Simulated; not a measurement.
ZrPt under changes of volume

One of the cells (18.968 Å³/atom); the others are scaled copies at fixed shape and fractional positions:

```
CELL_PARAMETERS angstrom
3.36011 0.00000 0.00000
0.00000 3.36011 0.00000
0.00000 0.00000 3.36011
ATOMIC_POSITIONS crystal
Pt 0.00000 0.00000 0.00000
Zr 0.50000 0.50000 0.50000
```

The cell comes from a database or a generator and needn't be the stable form of this composition.

```yaml
Program: an electronic-structure code
Functional: PBE
Potentials_or_basis: built-in PAW
Cutoff: "420 eV (not typed: the program's choice for these potentials)"
k_mesh: 8 × 8 × 8
Occupations: fermi-dirac, width 0.05 eV
Spin: no spin polarisation
```

```tsv
volume (Å³/atom)	energy over the lowest point (meV/atom)	pressure (GPa)
17.830	35.13	11.1
18.210	?	?
18.589	2.68	2.9
18.968	0.00	-0.5
19.348	5.06	-3.7
19.727	17.08	-6.4
20.107	35.35	-8.9
```

Q: What does the run at 18.210 Å³/atom give?

A: Energy over the lowest point 14.04 meV/atom; pressure 6.8 GPa.

Worked out: A Birch-Murnaghan fit of order 3 (a polynomial in V^(-2/3)) to the other rows has its minimum at 18.90 Å³/atom with B0 = V·E''(V) = 166 GPa and B' = 4.5. It gives 14.03 meV/atom at 18.210 Å³/atom, against the run's 14.04, and -dE/dV = 6.8 GPa, against 6.8.

Energies are extrapolated to zero smearing.

Run times: 7 timed runs behind this (PBE single point; inputs of 2 atoms) took 1.7 to 2.5 s of wall time each (median 1.9 s), on 2 threads of AMD EPYC (Zen 3). Launch command: `dft run input.yaml --threads 2 --pin off --max-ram 5632MiB --backend cpu --events-out ev --progress --plain --runs-dir out`. The hosts were shared, and the program was a development build.
